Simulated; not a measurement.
**KCl: stiffness from a series of strains**

```
CELL_PARAMETERS angstrom
3.63400 0.00000 0.00000
0.00000 3.63400 0.00000
0.00000 0.00000 3.63400
ATOMIC_POSITIONS crystal
K 0.00000 0.00000 0.00000
Cl 0.50000 0.50000 0.50000
```

Atom numbers follow the list: K1, Cl2.

Conventional cell: a = 3.634 Å, b = 3.634 Å, c = 3.634 Å, α = 90.00°, β = 90.00°, γ = 90.00°. K (atom 1) has 8 Cl at 3.15 Å as nearest neighbours. Around Cl (atom 2) lie 8 K at 3.15 Å.

The cell is COD entry 1000050, as deposited and not checked against the literature; nothing was relaxed.

All numbers below come from DFT, PBEsol, all-electron LAPW, scalar-relativistic.

Sampling and basis: a Γ-centred 7×7×7 k mesh, Fermi–Dirac smearing of 0.01 eV, basis error target 1 meV/atom, no spin polarisation.

The strain is applied along the Cartesian axes of the cell as listed (the other components stay zero). Fractional coordinates are held (clamped ions).

σ is the change of stress from the unstrained cell, whose pressure is 2.28 GPa (positive in compression); in σ tension is positive, so slopes are stress–strain coefficients at that pressure.

Only quantities that a quadratic follows smoothly over the whole series are listed; rougher ones are left out.

| εzz | σzz (GPa) | σxx (GPa) |
| --- | --- | --- |
| -0.0200 | -1.40 | -0.34 |
| -0.0100 | -0.68 | -0.16 |
| 0.0000 | 0.00 | 0.00 |
| 0.0200 | 1.27 | 0.29 |

Fit the series and read off the stiffness at zero strain.

Least-squares fits y = p0 + p1 x + p2 x² to the rows give σzz (GPa): p1 = 66.7, p2 = -170; σxx (GPa): p1 = 15.7, p2 = -66. So C11 = 67 GPa and C12 = 16 GPa, which gives B = (C11 + 2 C12)/3 = 33 GPa.

One run, at εzz = 0.0100, is withheld. Predict its row.

The fits give 0.65, 0.15; the run gave 0.65, 0.15.

Cost: 5 timed runs behind this (inputs of 2 atoms) needed 5 to 5.6 s of wall time each (median 5.5 s), on one thread of Arm Neoverse V1 or Intel Xeon Platinum 8375C (Ice Lake). Launch command: `dft run input.yaml --threads 1 --pin off --max-ram 3072MiB --backend cpu --events-out ev --progress --plain --runs-dir out`. The hosts were shared, and the program was a development build.
